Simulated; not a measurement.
ZrSnTe:

```xyz
6
Lattice="4.0971 0.0000 0.0000 0.0000 4.0971 0.0000 0.0000 0.0000 8.7858" Properties=species:S:1:pos:R:3 pbc="T T T"
Te    0.0000    2.0485    3.3438
Te    2.0485    0.0000    5.4421
Sn    2.0485    2.0485    0.0000
Sn    0.0000    0.0000    0.0000
Zr    0.0000    2.0485    6.4702
Zr    2.0485    0.0000    2.3156
```

The cell comes from a database or a generator and needn't be the stable form of this composition.

Base run:

* Program: an electronic-structure code
* Functional: PBEsol
* Potentials or basis: all-electron LAPW, scalar-relativistic
* Cutoff: 236 eV
* Density cutoff: 944 eV
* Basis error allowed: 0.001 eV/atom
* k mesh: 7 × 7 × 3
* Occupations: fermi-dirac, width 0.05 eV
* Spin: no spin polarisation

Its results: pressure -3.2 GPa; largest force 0.050 eV/Å.

Task: After a change of settings the same cell gave: pressure -0.1 GPa; largest force 0.032 eV/Å. Which change was it?
A. functional from PBEsol to r2SCAN; basis error allowed from 0.001 eV/atom to 0.002 eV/atom
B. functional from PBEsol to LDA; basis error allowed from 0.001 eV/atom to 0.002 eV/atom
C. basis error allowed from 0.001 eV/atom to 0.002 eV/atom

Result: A.

Not every run made on this cell is shown here.

Wall time of the runs with 6 atoms in the input: PBEsol single point, 16 s; PBEsol band structure, 25 s; LDA band structure, 27 s; r2SCAN band structure, 29 s. They ran on 4 threads of Arm Neoverse V2. The times give a sense of scale, and aren't a controlled comparison. The hosts were shared, so the times are rough. The program was a development build.
